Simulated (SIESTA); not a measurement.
A run of SIESTA 5.4.2 is set up as follows.

File TiRh.fdf:

```
SystemName                      TiRh
SystemLabel                     TiRh
NumberOfSpecies                 2
NumberOfAtoms                   2
%block ChemicalSpeciesLabel
  1  45 Rh
  2  22 Ti
%endblock ChemicalSpeciesLabel

LatticeConstant                 1.0 Ang
%block LatticeVectors
     3.1152020000     0.0000000000     0.0000000000
     0.0000000000     3.1152020000     0.0000000000
     0.0000000000     0.0000000000     3.1152020000
%endblock LatticeVectors
AtomicCoordinatesFormat         Fractional
%block AtomicCoordinatesAndAtomicSpecies
     0.0000000000     0.0000000000     0.0000000000  1  Rh
     0.5000000000     0.5000000000     0.5000000000  2  Ti
%endblock AtomicCoordinatesAndAtomicSpecies

%block kgrid.MonkhorstPack
    7   0   0  0.0
    0   7   0  0.0
    0   0   7  0.0
%endblock kgrid.MonkhorstPack
XC.Functional                   GGA
XC.Authors                      PBEsol
PAO.BasisSize                   DZP
PAO.EnergyShift                 0.003 Ry
Mesh.Cutoff                     800 Ry
OccupationFunction              FD
ElectronicTemperature           0.05 eV
MaxSCFIterations                120
SCF.MustConverge                false
SCF.Mixer.Method                Pulay
SCF.Mixer.Weight                0.25
SCF.Mixer.History               8
SCF.DM.Tolerance                5.0e-05
SCF.H.Tolerance                 1.0e-03 eV
WriteForces                     true
Charge.Mulliken                 end
MD.TypeOfRun                    CG
MD.Steps                        40
MD.MaxForceTol                  0.01 eV/Ang
MD.MaxDispl                     0.1 Ang
WriteCoorStep                   true
AtomCoorFormatOut               Fractional
MD.VariableCell                 true
MD.MaxStressTol                 0.1 GPa
%block PAO.Basis
  Rh 5
  n=4 0 2
    2.902 0.000
  n=5 0 2
    8.361 0.000
  n=4 1 2
    3.313 0.000
  n=5 1 1
    8.361
  n=4 2 2
    5.613 0.000
  Ti 5
  n=3 0 2
    3.151 0.000
  n=4 0 2
    8.703 0.000
  n=3 1 2
    3.568 0.000
  n=4 1 1
    8.703
  n=3 2 2
    6.267 0.000
%endblock PAO.Basis
```

Potentials or basis: PseudoDojo 0.4 standard (PBEsol files), DZP (energy shift 0.003 Ry; two zetas on semicore shells).

Command:

```console
$ siesta < TiRh.fdf > TiRh.out 2>&1
```

**Question.** Predict the space group after relaxing (to 0.05 Å).

**Answer.** Pm-3m (No. 221).

**Question.** Estimate the relaxed cell.

**Answer.** a = 3.074 Å, b = 3.074 Å, c = 3.074 Å, α = 90.00°, β = 90.00°, γ = 90.00°.

The path:
```tsv
step	energy change (eV)	largest force (eV/Å)	pressure (GPa)	volume (Å³)
1	0.0000	0.0000	-7.58	30.23
2	-0.0302	0.0000	-1.06	29.20
3	0.0186	0.0000	12.06	27.59
4	-0.0310	0.0000	-0.09	29.06
```

Caveat: the basis of atomic orbitals isn't converged, which shifts pressures, moduli and gaps.

Cost: the PBEsol cell relaxation behind this (2 atoms in its input) took 3.1 min of wall time on one thread of AMD EPYC 9R45 (Zen 5). The host was shared, so the time is rough.
